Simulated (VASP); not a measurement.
# GaAs (Pmm2) in VASP: notebook

The runs below take GaAs through single point, with PBEsol, PBE.

Program: VASP 6.6.1. These are calculated values, not measurements. Logs are shortened: lines on timing, memory, paths and dates and some standing lists are left out, and cuts for length are marked.

## Step 1: The structure

Symmetry: Pmm2, No. 25, orthorhombic system. Conventional cell: a = 2.675 Å, b = 5.269 Å, c = 2.822 Å, α = 90.00°, β = 90.00°, γ = 90.00°. As (site symmetry mm2) is surrounded by 4 As at 2.68 to 2.82 Å and 2 Ga at 2.82 Å. Ga (site symmetry mm2) has 4 Ga at 2.68 to 2.82 Å and 2 As at 2.82 Å as nearest neighbours.

Measurements of this composition are mostly on another form, of space group No. 216.

## Step 2: Single point, PBEsol

The input, INCAR:

```
SYSTEM = GaAs
PREC = Accurate ; ENCUT = 1100
EDIFF = 1E-6 ; ISMEAR = 0
SIGMA = 0.05 ; LREAL = .FALSE.
LASPH = .TRUE. ; NELM = 100
ALGO = Normal ; ISIF = 2
LWAVE = .FALSE. ; LCHARG = .FALSE.
GGA = PS ; NBANDS = 16
ADDGRID = .FALSE.
```

The input, KPOINTS:

```
Automatic mesh
0
G
  14 8 14
  0 0 0
```

The input, POSCAR:

```
GaAs
1.0
    2.6750630000      0.0000000000      0.0000000000
    0.0000000000      5.2694780000      0.0000000000
    0.0000000000      0.0000000000      2.8221000000
As Ga
1 1
Direct
    0.0000000000      0.0000000000      0.0006130000
    0.0000000000      0.5000000000      0.6493870000
```

Potentials or basis: VASP PAW PBE potentials, release 64 (As, Ga_h).

Launch:

```
$ cat potpaw_PBE.64/As/POTCAR potpaw_PBE.64/Ga_h/POTCAR > POTCAR
$ mpirun -np 1 vasp_std > vasp.out
```

OUTCAR:

```text
SYSTEM = GaAs
   PREC = Accurate
   ENCUT = 1100
   EDIFF = 1E-6
   ISMEAR = 0
   LREAL = .FALSE.
   LASPH = .TRUE.
   NELM = 100
   ISIF = 2
   GGA = PS

 Found    320 irreducible k-points:

 Following reciprocal coordinates:
            Coordinates               Weight
  0.000000  0.000000  0.000000      1.000000
  0.071429  0.000000  0.000000      2.000000
  0.142857  0.000000  0.000000      2.000000
  0.214286  0.000000  0.000000      2.000000
  0.285714  0.000000  0.000000      2.000000
  0.357143  0.000000  0.000000      2.000000
   k-points           NKPTS =    320   k-points in BZ     NKDIM =    320   number of bands    NBANDS=     16
   number of dos      NEDOS =    301   number of ions     NIONS =      2
   total plane-waves  NPLWV =  57600
   dimension x,y,z NGX =    30 NGY =   60 NGZ =   32
   dimension x,y,z NGXF=    60 NGYF=  120 NGZF=   64
   ions per type =               1   1
   NGX,Y,Z   is equivalent  to a cutoff of  18.64, 18.93, 18.85 a.u.
   NGXF,Y,Z  is equivalent  to a cutoff of  37.29, 37.86, 37.70 a.u.
 SYSTEM =  GaAs
   PREC   = accura    normal or accurate (medium, high low for compatibility)
   ISTART =      0    job   : 0-new  1-cont  2-samecut
   ICHARG =      2    charge: 1-file 2-atom 10-const
   ISPIN  =      1    spin polarized calculation?
   LNONCOLLINEAR =      F non collinear calculations
   LSORBIT =      F    spin-orbit coupling
   LASPH  =      T    aspherical Exc in radial PAW
   ENCUT  = 1100.0 eV  80.85 Ry    8.99 a.u.   7.23 14.25  7.63*2*pi/ulx,y,z
   NELM   =    100;   NELMIN=  2; NELMDL= -5     # of ELM steps
   EDIFF  = 0.1E-05   stopping-criterion for ELM
   LREAL  =      F    real-space projection
   EDIFFG = 0.1E-04   stopping-criterion for IOM
   NSW    =      0    number of steps for IOM
   IBRION =     -1    ionic relax: 0-MD 1-quasi-New 2-CG
   NFREE  =      0    steps in history (QN), initial steepest desc. (CG)
   ISIF   =      2    stress and relaxation
   ISYM   =      2    0-nonsym 1-usesym 2-fastsym
   POTIM  = 0.5000    time-step for ionic-motion
   TEBEG  =    0.0;   TEEND  =   0.0 temperature during run
   PSTRESS=    0.0 pullay stress
   NELECT =      18.0000    total number of electrons
   NUPDOWN=      -1.0000    fix difference up-down
   EMIN   =  10.00;   EMAX   =-10.00  energy-range for DOS
   EFERMI =   0.00;   METHOD = LEGACY
   ISMEAR =     0;   SIGMA  =   0.05  broadening in eV -4-tet -1-fermi 0-gaus
   EFERMI_NEDOS =   21; number of points for ismear=-14 and -15
   IALGO  =     38    algorithm
   IMIX   =      4    mixing-type and parameters
     AMIX     =   0.40;   BMIX     =  1.00
     AMIX_MAG =   1.60;   BMIX_MAG =  1.00
  volume/ion in A,a.u.               =      19.89       134.23
  Fermi-wavevector in a.u.,A,eV,Ry     =   1.256824  2.375052 21.491839  1.579606
  Thomas-Fermi vector in A             =   2.390513
   LORBIT       =      0    0 simple, 1 ext, 2 COOP (PROOUT), +10 PAW based schemes
   GGA     = PS    functional components
   LHFCALC =     F    Hartree Fock is set to
   AEXX    =    0.0000 exact exchange contribution
   IVDW    =     0    specifies the selected vdW correction
   LEPSILON=     F    determine dielectric tensor
   LRPA    =     F    only Hartree local field effects (RPA)
 non-spin polarized calculation
 Gauss-broadening in eV      SIGMA  =   0.05
  energy-cutoff  :     1100.00
  volume of cell :       39.78
 maximum number of plane-waves:      3326
 NGX is ok and might be reduce to    30
   NGX = 15   NGY = 29   NGZ = 15

 number of electron      18.0000000 magnetization

 Free energy of the ion-electron system (eV)
  ---------------------------------------------------
  ext. energy  EPLUGINS =         0.00000000
  ---------------------------------------------------
  free energy    TOTEN  =        -8.27009395 eV

  energy without entropy =       -8.26815699  energy(sigma->0) =       -8.26912547

 E-fermi :   5.9054     XC(G=0): -10.6544

 val. band max:        5.9011699813   @ k =   0.5000   0.3750   0.4286
 cond. band min:       5.9077202341   @ k =   0.2143   0.1250   0.0714
 fundamental gap:      0.0065502529
 Fermi energy:         5.9054234013

 k-point     1 :       0.0000    0.0000    0.0000
  band No.  band energies     occupation
      1      -9.0711      2.00000
      2      -8.9664      2.00000
      3      -8.7099      2.00000
      4      -8.6407      2.00000
      5      -8.5863      2.00000
      6      -7.7902      2.00000
[... 8 lines left out ...]
     15      17.6275      0.00000
     16      18.1396      0.00000

 k-point     2 :       0.0714    0.0000    0.0000
  band No.  band energies     occupation
      1      -9.0522      2.00000
      2      -8.9589      2.00000
      3      -8.7089      2.00000
      4      -8.6520      2.00000
      5      -8.5946      2.00000
      6      -7.6923      2.00000
[... 8 lines left out ...]
     15      17.8049      0.00000
     16      18.5421      0.00000

 k-point     3 :       0.1429    0.0000    0.0000
  band No.  band energies     occupation
      1      -9.0069      2.00000
      2      -8.9320      2.00000
      3      -8.7061      2.00000
      4      -8.6833      2.00000
      5      -8.6179      2.00000
      6      -7.3985      2.00000
[... 8 lines left out ...]
     15      17.3652      0.00000
     16      18.2420      0.00000

 k-point     4 :       0.2143    0.0000    0.0000
  band No.  band energies     occupation
      1      -8.9687      2.00000
      2      -8.8690      2.00000
      3      -8.7281      2.00000
      4      -8.7017      2.00000
      5      -8.6513      2.00000
      6      -6.9128      2.00000
[... 8 lines left out ...]
     15      17.7478      0.00000
     16      18.7097      0.00000

 k-point     5 :       0.2857    0.0000    0.0000
  band No.  band energies     occupation
      1      -8.9471      2.00000
      2      -8.7815      2.00000
      3      -8.7764      2.00000
      4      -8.6971      2.00000
      5      -8.6881      2.00000
      6      -6.2510      2.00000
[... 8 lines left out ...]
     15      18.4323      0.00000
     16      19.3169      0.00000

 k-point     6 :       0.3571    0.0000    0.0000
  band No.  band energies     occupation
      1      -8.9330      2.00000
      2      -8.8191      2.00000
      3      -8.7210      2.00000
      4      -8.6995      2.00000
      5      -8.6930      2.00000
      6      -5.4579      2.00000
[... 8 lines left out ...]
     15      19.2205      0.00000
     16      20.0338      0.00000

 [... further k-points ...]

------------------------ aborting loop because EDIFF is reached ----------------------------------------

  FORCE on cell =-STRESS in cart. coord.  units (eV):
  Direction    XX          YY          ZZ          XY          YZ          ZX
  --------------------------------------------------------------------------------------
  -------------------------------------------------------------------------------------
  Total       -0.9988503     -0.7954363     -0.7449604      0.0000000      0.0000000      0.0000000
  in kB      -40.2287909    -32.0362734    -30.0033523      0.0000000      0.0000000      0.0000000
  external PRESSURE =     -34.0894722 kB  Pullay stress =       0.0000000 kB

 VOLUME and BASIS-vectors are now :
 -----------------------------------------------------------------------------
  energy-cutoff  :     1100.00
  volume of cell :       39.78
      direct lattice vectors                 reciprocal lattice vectors
     2.675063000  0.000000000  0.000000000     0.373822972  0.000000000  0.000000000
     0.000000000  5.269478000  0.000000000     0.000000000  0.189772118  0.000000000
     0.000000000  0.000000000  2.822100000     0.000000000  0.000000000  0.354346054

 POSITION                                       TOTAL-FORCE (eV/Angst)
 -----------------------------------------------------------------------------------
      0.00000      0.00000      0.00173         0.000000      0.000000     -0.045971
      0.00000      2.63474      1.83264         0.000000      0.000000      0.045971
 -----------------------------------------------------------------------------------
    total drift:                                0.000000      0.000000      0.000069

  FREE ENERGIE OF THE ION-ELECTRON SYSTEM (eV)
  ---------------------------------------------------
  free  energy   TOTEN  =        -8.2700939549 eV

  energy  without entropy=       -8.2681569879  energy(sigma->0) =       -8.26912547
```

Run time: 3 min. Hardware: 1 thread of Intel Xeon 6975P-C (Granite Rapids), shared host; peak memory 0.75 GiB.

These settings aren't checked as converged: the numbers below hold their error.

Results:

```
Free energy            : -8.2701 eV
Pressure               : -3.4 GPa
Largest force          : 0.046 eV/Å
Band gap on the k mesh : none (metal or under the smearing width)
```

Caveat: the PAW data sets were made with another functional, which shifts forces and pressure a little.

## Step 3: Single point, PBEsol

INCAR is that of step 2.

KPOINTS is that of step 2.

The input, POSCAR:

```
GaAs
1.0
    2.6750630000      0.0000000000      0.0000000000
    0.0000000000      5.2694780000      0.0000000000
    0.0000000000      0.0000000000      2.8221000000
As Ga
1 1
Direct
    0.0141310000      0.0026390000     -0.0361220000
   -0.0024510000      0.4976780000      0.6388620000
```

Potentials or basis: VASP PAW PBE potentials, release 64 (As, Ga_h).

Launch:

```
$ cat potpaw_PBE.64/As/POTCAR potpaw_PBE.64/Ga_h/POTCAR > POTCAR
$ mpirun -np 1 vasp_std > vasp.out
```

It took 7.2 min on 1 thread of Intel Xeon 6975P-C (Granite Rapids), shared host; peak memory 1.5 GiB.

These settings aren't checked as converged: the numbers below hold their error.

What came out:

```
Free energy            : -8.2724 eV
Pressure               : -3.3 GPa
Largest force          : 0.067 eV/Å
Band gap on the k mesh : none (metal or under the smearing width)
```

Caveat: the PAW data sets were made with another functional, which shifts forces and pressure a little.

## Step 4: Single point, PBE

The input, INCAR:

```
PREC = Accurate
ENCUT = 350
EDIFF = 1E-6
ISMEAR = 0
SIGMA = 0.02
LREAL = False
LASPH = True
NELM = 100
ALGO = Fast
ISIF = 2
LWAVE = False
LCHARG = False
GGA = PE
NBANDS = 16
```

The input, KPOINTS:

```
Automatic mesh
0
Gamma
  5 3 5
```

The input, POSCAR:

```
GaAs
1.0
    2.6750630000      0.0000000000      0.0000000000
    0.0000000000      5.2694780000      0.0000000000
    0.0000000000      0.0000000000      2.8221000000
As Ga
1 1
Direct
    0.0000000000      0.0000000000      0.0006130000
    0.0000000000      0.5000000000      0.6493870000
```

Potentials or basis: VASP PAW PBE potentials, release 64 (As_GW, Ga_d_GW).

Launch:

```
$ cat potpaw_PBE.64/As_GW/POTCAR potpaw_PBE.64/Ga_d_GW/POTCAR > POTCAR
$ mpirun -np 1 vasp_std > vasp.out
```

It took 3.8 s on 1 thread of Intel Xeon 6975P-C (Granite Rapids), shared host; peak memory 0.12 GiB.

The run converged, but a check on its numbers failed (symmetry, net force, bounds or a known fault of this set-up), so they aren't taken as properties of the crystal.

Caveat: the k mesh is coarse (spacing up to 0.47 Å⁻¹), so the values aren't converged; the cutoff lies under the usual one of these potentials, so the numbers hold a large basis-set error.

## Step 5: For comparison

An earlier run on the cell as given: functional PBE; potentials or basis VASP PAW PBE potentials, release 64 (As, Ga_d); cutoff 520 eV; k mesh 10 × 5 × 9; occupations fermi-dirac, width 0.05 eV; no spin polarisation.

- Pressure: 0.1 GPa
- Largest force: 0.059 eV/Å
- Band gap on the k mesh: none (metal or under the smearing width)
